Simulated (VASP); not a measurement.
A run of VASP 6.6.1 is set up as follows.

File INCAR:

```
PREC     = Accurate       # precision mode
ENCUT    = 600            # plane-wave cutoff, eV
EDIFF    = 1E-6           # SCF threshold, eV
ISMEAR   = 0              # smearing method
SIGMA    = 0.02           # smearing width, eV
LREAL    = False          # projectors in reciprocal space
LASPH    = True           # aspherical terms in the spheres
NELM     = 100            # most SCF steps
ALGO     = Fast           # electronic algorithm
ISIF     = 3              # what is computed and relaxed
LWAVE    = False          # write WAVECAR
LCHARG   = False          # write CHGCAR
GGA      = PE             # functional
IBRION   = 2              # ionic algorithm
NSW      = 100            # ionic steps
EDIFFG   = -0.01          # ionic threshold
```

Contents of KPOINTS:

```
regular mesh
0
Gamma
  10 10 6
```

File POSCAR:

```
PtS
1.0
    3.4944617700      0.0000000000      0.0000000000
    0.0000000000      3.4944617700      0.0000000000
    0.0000000000      0.0000000000      6.1162939100
Pt S
2 2
Direct
    0.5000000000      0.0000000000      0.5000000000
    0.0000000000      0.5000000000      0.0000000000
    0.0000000000      0.0000000000      0.7500000000
    0.0000000000      0.0000000000      0.2500000000
```

Potentials or basis: VASP PAW PBE potentials, release 64 (Pt, S).

Launch:

```bash
$ cat potpaw_PBE.64/Pt/POTCAR potpaw_PBE.64/S/POTCAR > POTCAR
$ mpirun -np 1 vasp_std > vasp.out
```

Q: Estimate the space group after relaxing (to 0.05 Å).

A: P4_2/mmc (No. 131).

Q: What does it give for the relaxed cell?

A: a = 3.529 Å, b = 3.529 Å, c = 6.109 Å, α = 90.00°, β = 90.00°, γ = 90.00°.

Q: Predict the relaxed volume.

A: 19.02 Å³/atom.

Final structure:
```cif
data_structure
_symmetry_space_group_name_H-M 'P 1'
_symmetry_Int_Tables_number 1
_cell_length_a 3.5292
_cell_length_b 3.5292
_cell_length_c 6.1090
_cell_angle_alpha 90.000
_cell_angle_beta 90.000
_cell_angle_gamma 90.000
_cell_volume 76.09
loop_
_atom_site_label
_atom_site_type_symbol
_atom_site_fract_x
_atom_site_fract_y
_atom_site_fract_z
_atom_site_occupancy
Pt1 Pt 0.50000 0.00000 0.50000 1
Pt2 Pt 0.00000 0.50000 0.00000 1
S1 S 0.00000 0.00000 0.75000 1
S2 S 0.00000 0.00000 0.25000 1
```

Timing: the PBE cell relaxation behind this (4 atoms in its input) took 3.4 min of wall time on one MPI rank of Intel Xeon Platinum 8559C (Emerald Rapids). The host was shared with other jobs.
